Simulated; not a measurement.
# MnGe (P2_13): settings compared, part 2 of 2

**3. Relaxation of cell and atoms, PBEsol, collinear spin, ferromagnetic start**

Input file input.yaml:

```yaml
crystal:
  lattice:
    - [4.72500306, 0.0, 0.0]
    - [0.0, 4.72500306, 0.0]
    - [0.0, 0.0, 4.72500306]
  atoms:
    - { symbol: Ge, position: [0.15763663, 0.15763663, 0.15763663] }
    - { symbol: Ge, position: [0.65763663, 0.34236337, 0.84236337] }
    - { symbol: Ge, position: [0.84236337, 0.65763663, 0.34236337] }
    - { symbol: Ge, position: [0.34236337, 0.84236337, 0.65763663] }
    - { symbol: Mn, position: [0.86288818, 0.86288818, 0.86288818], spin: 4.0 }
    - { symbol: Mn, position: [0.36288818, 0.63711182, 0.13711182], spin: 4.0 }
    - { symbol: Mn, position: [0.13711182, 0.36288818, 0.63711182], spin: 4.0 }
    - { symbol: Mn, position: [0.63711182, 0.13711182, 0.36288818], spin: 4.0 }
hamiltonian:
  xc: pbesol
  pseudopotentials: { kind: paw }
magnetization:
  spin_polarized: true
kpoints:
  mp_grid: { grid: [6, 6, 6] }
scf:
  occupations: { method: fermi_dirac, width: 0.05 }
output:
  forces: true
  stress: true
  eigenvalues: true
relax:
  f_tol: 0.01
  max_steps: 40
  cell: { stress_tol: 0.05 }
```

Potentials or basis: built-in PAW.

Launch:

```console
> dft run input.yaml --threads 4 --pin off --max-ram 11264MiB --backend cpu --events-out ev --progress --plain --runs-dir out
```

Log:

```text
Warning: RAYON_NUM_THREADS=4 ignored (pool sized by the plan → 4); use --threads N
Engine: dft, aarch64-unknown-linux-gnu
Pseudopotentials: kind: paw
Pseudopotential: Ge, paw, valence charge 14, recommended cutoff 420 eV (normal), Ge.paw
Pseudopotential: Mn, paw, valence charge 15, recommended cutoff 420 eV (normal), Mn.paw
Functional definition: PBEsol
  exchange = pbesol_x
[... 142 lines left out ...]
  k-point 23 ↓: bands = ["-60.5710", "-60.5710", "-60.5710", "-60.5710", "-29.6034", "-29.6034", "-29.6034", "-29.6034", "-29.5122", "-29.5122", "-29.5122", "-29.5122", "-29.4450", "-29.4450", "-29.4450", "-29.4450", "-7.5122", "-7.5122", "-7.5122", "-7.5122", "-7.5088", "-7.5088", "-7.5088", "-7.5088", "-7.4520", "-7.4520", "-7.4520", "-7.4520", "-7.4341", "-7.4341", "-7.4341", "-7.4341", "-7.4093", "-7.4093", "-7.4093", "-7.4093", "7.3386", "7.3386", "7.3386", "7.3386", "10.9081", "10.9081", "10.9081", "10.9081", "15.5250", "15.5250", "15.5250", "15.5250", "15.5320", "15.5320", "15.5320", "15.5320", "17.4628", "17.4628", "17.4628", "17.4628", "17.6923", "17.6923", "17.6923", "17.6923", "18.5363", "18.5363", "18.5363", "18.5363", "21.5437", "21.5437", "21.5437", "21.5437", "22.9494", "22.9494", "22.9494", "22.9494", "25.6769", "25.6769", "25.6769", "25.6769", "27.5019", "27.5019", "27.5019", "27.5019"]
--- Relaxed structure (3 steps of the walk, 3 accepted, 1 SCFs on fresh bases) ---
  F+E_penalty+E_count = -32490.43943376 eV   max|allowed force component| = 6.124e-3 eV/Å   (the final SCF, on the basis selected at the relaxed cell)
  cell:  # Å, volume = 102.4450 Å³
    - [4.679114282475766, 3.8518598887744713e-34, -1.79753461476142e-33]
    - [3.8518598887744713e-34, 4.679114282475766, -1.2839532962581572e-34]
    - [-1.79753461476142e-33, -1.2839532962581572e-34, 4.679114282475766]
  atoms:
    - { symbol: Ge, position: [0.15674201058348466, 0.15674201058348466, 0.15674201058348466] }
    - { symbol: Ge, position: [0.6567420105834847, 0.34325798941651536, 0.8432579894165152] }
    - { symbol: Ge, position: [0.8432579894165152, 0.6567420105834847, 0.34325798941651536] }
    - { symbol: Ge, position: [0.34325798941651536, 0.8432579894165152, 0.6567420105834847] }
    - { symbol: Mn, position: [0.8624917291497082, 0.8624917291497082, 0.8624917291497082] }
    - { symbol: Mn, position: [0.3624917291497082, 0.6375082708502917, 0.13750827085029177] }
    - { symbol: Mn, position: [0.13750827085029177, 0.3624917291497082, 0.6375082708502917] }
    - { symbol: Mn, position: [0.6375082708502917, 0.13750827085029177, 0.3624917291497082] }
```

Run time: 69 s. Hardware: 4 threads of Arm Neoverse V1, shared host; peak memory 0.68 GiB.

What came out:

```
Free energy                            : -32490.4394 eV
Relaxed volume                         : 12.81 Å³/atom
Relaxed cell                           : a = 4.679 Å, b = 4.679 Å, c = 4.679 Å, α = 90.00°, β = 90.00°, γ = 90.00°
Space group after relaxing (to 0.05 Å) : P2_13 (No. 198)
Energy gained by relaxing              : 5.3 meV/atom
Ionic steps                            : 4
Pressure after relaxing                : 0.0 GPa
Largest force after relaxing           : 0.011 eV/Å
Band gap on the k mesh                 : none (metal or under the smearing width)
Net moment                             : 7.39 μB per cell
Absolute moment                        : 8.60 μB per cell
Site moments                           : Ge -0.08; Mn +1.91 μB
```

Forces in eV/Å, atoms in the order of the input:
```
Ge   0.001  0.001  0.001
Ge   0.001 -0.001 -0.001
Ge  -0.001  0.001 -0.001
Ge  -0.001 -0.001  0.001
Mn   0.006  0.006  0.006
Mn   0.006 -0.006 -0.006
Mn  -0.006  0.006 -0.006
Mn  -0.006 -0.006  0.006
```

The path:
```tsv
step	energy change (eV)	largest force (eV/Å)	volume (Å³)
1	0.0000	0.0712	105.49
2	-0.0410	0.0484	103.02
3	-0.0430	0.0107	102.45
4	-0.0422	0.0106	102.45
```

Final structure:
```
CELL_PARAMETERS angstrom
4.67911 0.00000 0.00000
0.00000 4.67911 0.00000
0.00000 0.00000 4.67911
ATOMIC_POSITIONS crystal
Ge 0.15674 0.15674 0.15674
Ge 0.65674 0.34326 0.84326
Ge 0.84326 0.65674 0.34326
Ge 0.34326 0.84326 0.65674
Mn 0.86249 0.86249 0.86249
Mn 0.36249 0.63751 0.13751
Mn 0.13751 0.36249 0.63751
Mn 0.63751 0.13751 0.36249
```

Levels at points of the mesh, in eV from the Fermi level:
Spin up:
```tsv
k point	band 58	band 59	band 60	band 61	band 62	band 63	band 64	band 65	band 66	band 67
(0.00, 0.00, 0.00)	-0.72	-0.71	-0.71	0.03	0.03	0.03	1.95	1.95	1.95	3.12
(0.00, 0.00, -0.50)	-0.96	-0.51	-0.51	-0.34	-0.34	1.18	1.18	1.26	1.26	3.85
(0.00, -0.50, -0.50)	-1.36	-0.91	-0.91	0.17	0.17	0.53	0.53	1.75	1.75	2.47
(-0.50, -0.50, -0.50)	-1.03	-1.03	-1.03	-0.06	-0.06	-0.06	-0.06	4.37	4.37	4.37
```
Spin down:
```
              k point  band 52  band 53  band 54  band 55  band 56  band 57
   (0.00, 0.00, 0.00)    -1.36    -0.98    -0.98    -0.98     1.03     1.03
  (0.00, 0.00, -0.50)    -1.28    -0.78    -0.78     0.10     0.10     0.96
 (0.00, -0.50, -0.50)    -0.49    -0.19    -0.19     0.11     0.11     0.21
(-0.50, -0.50, -0.50)    -1.44     0.49     0.49     0.49     0.49     0.72
```

Caveat: the plane-wave basis is chosen anew once the cell has moved, so the energies of steps on either side of that aren't comparable; the PAW data sets come from PBE, with cores solved anew for the run's functional, which leaves a small shift of forces and pressure.

**4. For comparison**

An earlier run on the cell as given: functional PBEsol; potentials or basis built-in PAW; cutoff 420 eV (not typed: the program's choice for these potentials); k mesh 6 × 6 × 6; occupations fermi-dirac, width 0.05 eV; collinear spin, ferromagnetic start; starting moments [0.0, 0.0, 0.0, 0.0, 4.0, 4.0, 4.0, 4.0] μB.

* Pressure: -4.3 GPa
* Largest force: 0.071 eV/Å
* Band gap on the k mesh: none (metal or under the smearing width)
* Net moment: 7.70 μB per cell
* Absolute moment: 9.04 μB per cell
* Site moments: Ge -0.09; Mn +2.00 μB

**5. Summary**

```tsv
task	level	cell	gap on the mesh (eV)	pressure (GPa)	moment (μB)	relaxed volume (Å³/atom)	largest force (eV/Å)
relaxation of cell and atoms	LDA	relaxed	none	0.0	3.81	12.10	-
relaxation of cell and atoms	PBEsol	relaxed	none	0.0	7.39	12.81	0.01
single point	PBEsol	as given	none	-4.3	7.70	-	0.07
```

Alike in all rows: potentials or basis built-in PAW; spin collinear, ferromagnetic start; k mesh 6 × 6 × 6; cutoff (eV) 420; smearing fermi-dirac 0.05 eV.

Caveats: the PAW data sets come from PBE, with cores solved anew for the run's functional, which leaves a small shift of forces and pressure; the plane-wave basis is chosen anew once the cell has moved, so the energies of steps on either side of that aren't comparable (some runs).

Total energies depend on the potentials used, so only differences within one code and one set of settings carry meaning.
